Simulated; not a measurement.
## Run times of several calculations on NbPO5

Cell: 14 atoms, space group P4/n, a = 6.387 Å, b = 6.387 Å, c = 4.104 Å, α = 90.00°, β = 90.00°, γ = 90.00°.

All runs are DFT with the program on 1 thread of Arm Neoverse V1 (aarch64; 8 cores open to the job, memory cap 2.5 GiB, no GPU), a shared host.

Problem. Rank the runs by wall time, shortest first.
A. relaxation of the ions, PBE, 420 eV, 4×4×6 k-points, smearing 0.02 eV
B. single point, PBE, 420 eV, 4×4×6 k-points, smearing 0.02 eV
C. single point at relaxed positions, r2SCAN, 500 eV, 4×4×6 k-points, smearing 0.02 eV

Solution. B (27 s, 0.53 GiB), C (45 s, 0.81 GiB), A (87 s, 0.54 GiB).
